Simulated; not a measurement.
ThSiO4 (zircon structure): a workflow

**The experiment.** The Crystallography Open Database holds a cell as deposited of tetragonal ThSiO4 (space group I4_1/amd), temperature not stated (1978, doi:10.1107/S0567740878004951): a, c = 7.133, 6.319 Å, 13.39 Å³/atom.

Level of theory: DFT, PBE, scalar-relativistic, no spin polarisation; plane waves to 420 eV with PAW datasets, Γ-centred 4×4×4 mesh, 0.05 eV Gaussian smearing; PAW files: the program's generated set soft_2.

The start was a prototype's sites filled with these elements; the Crystallography Open Database holds the compound in this structure.

The start, 8 % over the database's volume:

```
Si Th O
1.0
    -3.63255    3.63255    3.28900
     3.63255   -3.63255    3.28900
     3.63255    3.63255   -3.28900
Si Th O
2 2 8
Direct
  0.50000 0.50000 0.00000
  0.25000 0.75000 0.50000
  0.75000 0.25000 0.50000
  0.00000 0.00000 0.00000
  0.13610 0.32010 0.81600
  0.61390 0.92990 0.68400
  0.24590 0.92990 0.31600
  0.50410 0.32010 0.18400
  0.67990 0.86390 0.18400
  0.07010 0.75410 0.68400
  0.07010 0.38610 0.31600
  0.67990 0.49590 0.81600
```

The first steps of the search for zero pressure:

```csv
run,level,k-mesh,kind,V (Å³/atom),P (GPa),gap on the mesh (eV)
1,PBE,4×4×4,fixed cell,14.47,-11.3,4.14
```

(1) At which volume does PBE reach zero pressure?

Answer:

(1) 13.71 Å³/atom, about 5.3 % under the start.

The steps that followed:

```csv
run,level,k-mesh,kind,V (Å³/atom),P (GPa),E − E(final) (meV/atom),gap on the mesh (eV)
2,PBE,4×4×4,"shape and atoms relaxed, volume fixed",14.47,-7.1,–,4.74
3,PBE,4×4×4,"shape and atoms relaxed, volume fixed",13.78,-0.8,–,4.91
4,PBE,4×4×4,"shape and atoms relaxed, volume fixed",13.71,0.0,–,4.92
5,PBE,4×4×4,"shape and atoms relaxed, volume fixed",13.71,0.0,0.0,4.92
```

Cell and atoms are those of this level's equilibrium.

The final structure (symmetry read at 0.01 Å). The structure is tetragonal, space group I4_1/amd (No. 141). Conventional cell: a = 7.197 Å, b = 7.197 Å, c = 6.352 Å, α = 90.00°, β = 90.00°, γ = 90.00°. Si (site symmetry -4m2) has 4 O at 1.65 Å as nearest neighbours. Around Th (site symmetry -4m2) lie 8 O at 2.39 to 2.47 Å. Around O (site symmetry m) lie 1 Si at 1.65 Å. (Neighbours are counted to 15 % beyond the shortest distance.)

```tsv
atom	site	symmetry	x	y	z
Si	4b	-4m2	0.0000	0.0000	0.5000
Th	4a	-4m2	0.0000	0.5000	0.2500
O	16h	.m.	0.5000	0.3237	0.8334
```

- At the final geometry the gap, band path included, is 4.92 eV.
- The equation of state gives B0 = 156 GPa.
- The elastic tensor is positive definite (smallest eigenvalue 16.6 GPa).
- Against the elements' standard states, run alike and uncorrected, the formation energy is -3.34 eV/atom.
- The runs in the table took roughly 2 core-minutes.

**Reading the result.**

Within 0.6 eV of the edges the projected states are 94 % O 2p at the top of the valence band and 90 % Th 5f at the bottom of the conduction band. Crossing the gap moves an electron from the anion's filled p shell to the metal's empty orbitals, as in ionic insulators.

**Against experiment.** PBE gives 7.197, 6.352 Å and 13.71 Å³/atom, +2.3 % in volume (+0.8 % in length) from the database's cell. PBE usually overestimates volumes by a few per cent. Spin–orbit coupling, left out, also moves the volume of such heavy elements' compounds.

Semilocal functionals underestimate band gaps, commonly by a third or more. For elements this heavy, spin–orbit coupling would shift levels and gaps; it isn't included here.
